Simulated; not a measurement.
A 3-atom cell of GeI₂ started from a crystallographic database, relaxed with r2SCAN+rVV10: 4 runs in a plane-wave code, each a construction of maximally localised Wannier functions. The symmetry is P-3m1 (No. 164, trigonal); conventional cell a = 4.224 Å, c = 6.883 Å, 35.46 Å³ an atom. Around Ge lie 6 I at 3.00 Å; around I lie 3 Ge at 3.00 Å. (Simulation; spin polarisation is off.)

```
Ge I
1.0
     4.22443    0.00000    0.00000
    -2.11221    3.65846    0.00000
     0.00000    0.00000    6.88331
Ge I
1 2
Direct
  0.00000 0.00000 0.00000
  0.33333 0.66667 0.25372
  0.66667 0.33333 0.74628
```

Windows count from the top of the filled bands; a dash means that no such window was set (without an outer window there is no disentanglement). Rows marked drawn have settings drawn at random (some not listed).

```json
{"functional": "PBE", "SCF mesh": "6×6×4", "trial orbitals": "I p", "functions": "6", "mesh": "6×6×4", "window (eV)": "–", "frozen (eV)": "–", "settings": "chosen", "Ω total (Å²)": "20.74", "Ω invariant (Å²)": "20.38", "largest spread (Å²)": "3.46", "least projectability": "0.52", "interpolation miss of the model's filled bands (eV, to the nearest computed level)": "0.028"}
{"functional": "r2SCAN", "SCF mesh": "6×6×4", "trial orbitals": "I p", "functions": "6", "mesh": "6×6×4", "window (eV)": "–", "frozen (eV)": "–", "settings": "chosen", "Ω total (Å²)": "20.52", "Ω invariant (Å²)": "20.16", "largest spread (Å²)": "3.42", "least projectability": "0.50", "interpolation miss of the model's filled bands (eV, to the nearest computed level)": "0.026"}
{"functional": "PBE", "SCF mesh": "6×6×4", "trial orbitals": "Ge s, I p", "functions": "7", "mesh": "6×6×4", "window (eV)": "-8.5 to +5.1", "frozen (eV)": "–", "settings": "drawn", "Ω total (Å²)": "14.06", "Ω invariant (Å²)": "13.87", "largest spread (Å²)": "2.02", "least projectability": "0.67", "interpolation miss of the model's filled bands (eV, to the nearest computed level)": "1.102"}
```

Q: Estimate from these rows what the further settings give.

| functional | SCF mesh | trial orbitals | functions | mesh | window (eV) | frozen (eV) | settings |
| --- | --- | --- | --- | --- | --- | --- | --- |
| PBE | 6×6×4 | I p | 6 | 5×5×5 | – | – | drawn |

A:
```json
{"functional": "PBE", "SCF mesh": "6×6×4", "trial orbitals": "I p", "functions": "6", "mesh": "5×5×5", "window (eV)": "–", "frozen (eV)": "–", "settings": "drawn", "Ω total (Å²)": "20.36", "Ω invariant (Å²)": "19.98", "largest spread (Å²)": "3.39", "least projectability": "0.52", "interpolation miss of the model's filled bands (eV, to the nearest computed level)": "0.055"}
```

Spin-orbit coupling is left out, which matters wherever the heavy atoms make up the band edges.

Time and hardware: 4 timed runs behind this (inputs of 3 atoms) took 4.8 to 11 s of wall time each, on 4 threads of Arm Neoverse V1. Launch command: `dft run input.yaml --threads 4 --pin off --max-ram 3686MiB --backend cpu --events-out ev --progress --plain --runs-dir out`. The hosts were shared with other jobs. The program was a development build.
